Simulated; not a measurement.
Calculated ¹⁴N nuclear quadrupole resonance for PH₁₁SN₂O₈

Cell: a Materials Project structure (computed, not necessarily an observed phase).

```cif
data_PH11SN2O8
_symmetry_space_group_name_H-M 'Pc'
_symmetry_Int_Tables_number 7
_cell_length_a 7.6632
_cell_length_b 7.4764
_cell_length_c 9.8268
_cell_angle_alpha 90.000
_cell_angle_beta 127.776
_cell_angle_gamma 90.000
loop_
_atom_site_label
_atom_site_type_symbol
_atom_site_symmetry_multiplicity
_atom_site_Wyckoff_symbol
_atom_site_fract_x
_atom_site_fract_y
_atom_site_fract_z
H1 H 2 a 0.9677 0.7600 0.9717
H2 H 2 a 0.7335 0.4977 0.7767
H3 H 2 a 0.5055 0.4544 0.5752
H4 H 2 a 0.6386 0.2832 0.7122
H5 H 2 a 0.4979 0.9450 0.7550
H6 H 2 a 0.4996 0.4368 0.7439
H7 H 2 a 0.0954 0.8320 0.3764
H8 H 2 a 0.8957 0.2842 0.1196
H9 H 2 a 0.3531 0.7891 0.7768
H10 H 2 a 0.4921 0.9498 0.9257
H11 H 2 a 0.2680 0.0076 0.7259
P P 2 a 0.8441 0.0636 0.2451
S S 2 a 0.1487 0.5750 0.2477
N27 N 2 a 0.5959 0.4182 0.7038
N28 N 2 a 0.4015 0.9226 0.7942
O31 O 2 a 0.8294 0.7802 0.8457
O32 O 2 a 0.6455 0.0582 0.6607
O33 O 2 a 0.9355 0.4804 0.1226
O34 O 2 a 0.1557 0.6487 0.3927
O35 O 2 a 0.8440 0.1525 0.0998
O36 O 2 a 0.0715 0.9714 0.3792
O37 O 2 a 0.3406 0.5485 0.8219
O38 O 2 a 0.1675 0.2743 0.6566
```

One atom of each set is listed.

Method: Kohn–Sham DFT, PBE, plane waves and PAW, scalar-relativistic, 420 eV cutoff, Γ-centred 4×3×3 k-points, Fermi–Dirac smearing 0.02 eV.

¹⁴N: I = 1, Q = 20.44 mb (year-2017 value). Static lattice, zero field.

(1) At which frequencies do the ¹⁴N NQR lines lie?

Answers

(1) For I = 1 the lines are ν± = (3/4)|C_Q|(1 ± η/3) and ν₀ = |C_Q|η/2.

```
site  atoms  V_zz (10²¹ V/m²)  C_Q (MHz)     η  line frequencies (MHz)
 N27      2             -0.65     -0.321  0.73     0.117, 0.182, 0.300
 N28      2             -0.51     -0.254  0.35    0.0449, 0.168, 0.213
```

The run behind this (46 atoms in its input) took 1.9 min of wall time on one thread of Intel Xeon Platinum 8488C (Sapphire Rapids). Launch command: `dft run input.yaml --threads 1 --pin off --max-ram 2560MiB --backend cpu --events-out ev --progress --plain --runs-dir out`. The host was shared, and the program was a development build.
